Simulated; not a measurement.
**Sr5Al9: relaxing cell and atoms**

The start is Sr5Al9, a crystal from a database, its volume scaled a little. Where does it settle when we relax cell and atoms, and what is it like there?

Method: DFT, PBE, no spin polarisation, plane waves, PAW.

## 1. The structure

Symmetry: R-3m, No. 166, trigonal system. The conventional cell has a = 5.847 Å, b = 5.847 Å, c = 35.502 Å, α = 90.00°, β = 90.00°, γ = 120.00°. Around Al (site symmetry 3m) lie 3 Al at 2.70 Å. Around Al (site symmetry -3m) lie 6 Al at 2.91 Å. Al (site symmetry m) has 6 Al at 2.70 to 3.00 Å as nearest neighbours. Around Sr (site symmetry 3m) lie 12 Al at 3.35 to 3.43 Å and 4 Sr at 3.56 to 3.57 Å. Sr (site symmetry -3m) is surrounded by 12 Al at 3.70 to 3.94 Å and 6 Sr at 3.81 Å. Sr (site symmetry 3m) is surrounded by 10 Al at 3.28 to 3.44 Å and 1 Sr at 3.56 Å.

The coordinates stand in the input below.

The first density is read from a saved solution for the starting cell.

## 2. The walk to rest

File input.yaml:

```yaml
crystal:
  lattice:
    - [5.846754, 0.0, 0.0]
    - [-2.923377, 5.063442, 0.0]
    - [-2.923377, 1.687814, 11.834015]
  atoms:
    - { symbol: Al, position: [0.124, 0.876, 0.372] }
    - { symbol: Al, position: [0.876, 0.124, 0.628] }
    - { symbol: Al, position: [0.0, 0.0, 0.0] }
    - { symbol: Al, position: [0.237, 0.763, 0.1974] }
    - { symbol: Al, position: [0.237, 0.2766, 0.1974] }
    - { symbol: Al, position: [0.7234, 0.763, 0.1974] }
    - { symbol: Al, position: [0.763, 0.237, 0.8026] }
    - { symbol: Al, position: [0.2766, 0.237, 0.8026] }
    - { symbol: Al, position: [0.763, 0.7234, 0.8026] }
    - { symbol: Sr, position: [0.3169, 0.6831, 0.9507] }
    - { symbol: Sr, position: [0.6831, 0.3169, 0.0493] }
    - { symbol: Sr, position: [0.5, 0.5, 0.5] }
    - { symbol: Sr, position: [0.2165, 0.7835, 0.6495] }
    - { symbol: Sr, position: [0.7835, 0.2165, 0.3505] }
  symmetry: { tolerance: 0.0003 }
kpoints:
  mp_grid: { grid: [4, 4, 4], shift: [0, 0, 0] }
magnetization:
  spin_polarized: false
scf:
  occupations: { method: fermi_dirac }
  lower_state_search: "off"
hamiltonian:
  pseudopotentials: { kind: paw }
  xc: pbe
basis:
  ecutwfc: 420
  fft_grid_basis: typed
relax:
  max_steps: 80
  cell: { p_target: 0.0 }
output:
  forces: true
  stress: true
  eigenvalues: true
  populations: true
  elf: true
  write_potential: true
  volumetric_format: npy
  dos:
    e_range: [-12, 8]
    de: 0.05
    projected: { site_lists: { Al: [Al], Sr: [Sr] } }
  bader: false
checkpoint:
  read: saved_state
```

Command:

```console
$ dft run input.yaml --threads 2 --pin off --max-ram 3584MiB --backend cpu --events-out ev --progress --plain --runs-dir out
```

Q: Predict the outcome of this session. Wanted: moves; energy gained; largest move; cell; volume; pressure at the end; character.

As calculated:

| quantity | value |
| --- | --- |
| moves | 2 |
| energy gained | 1.2 meV/atom |
| largest move | 0.02 Å (Sr) |
| space group (0.01 Å), before / after | R-3m / R-3m |
| cell | a = 5.883 Å, b = 5.883 Å, c = 12.354 Å, α = 76.22°, β = 103.78°, γ = 120.00° |
| volume | 25.43 Å³/atom (+1.6 %) |
| pressure at the end | 0.00 GPa |
| formation energy (elements from separate runs) | -0.27 eV/atom |
| character | metal |
| density of states, mean within 0.25 eV of the Fermi level | 5.9 per eV per cell |

The volume grew by 1.6 %, and the largest move of an atom is 0.02 Å apart from the change of the cell; the energy fell by 1.2 meV per atom. With 12 symmetry operations imposed, the end may be a saddle point towards distortions that break them. The cell is metallic; within 0.25 eV of the Fermi level the density of states averages 5.9 per eV per cell, mostly Al p (65 %). Against the elements' reference phases (Al fcc, Sr fcc; separate runs with the same functional) the formation energy is -0.27 eV per atom, which says nothing yet of rival compounds.

Limits of this run: the k mesh is coarse for a cell without a gap.

The run behind this (14 atoms in its input) took 81 s of wall time on 2 threads of Arm Neoverse N1, with a peak memory of 0.73 GiB. The host was shared, and the program was a development build.
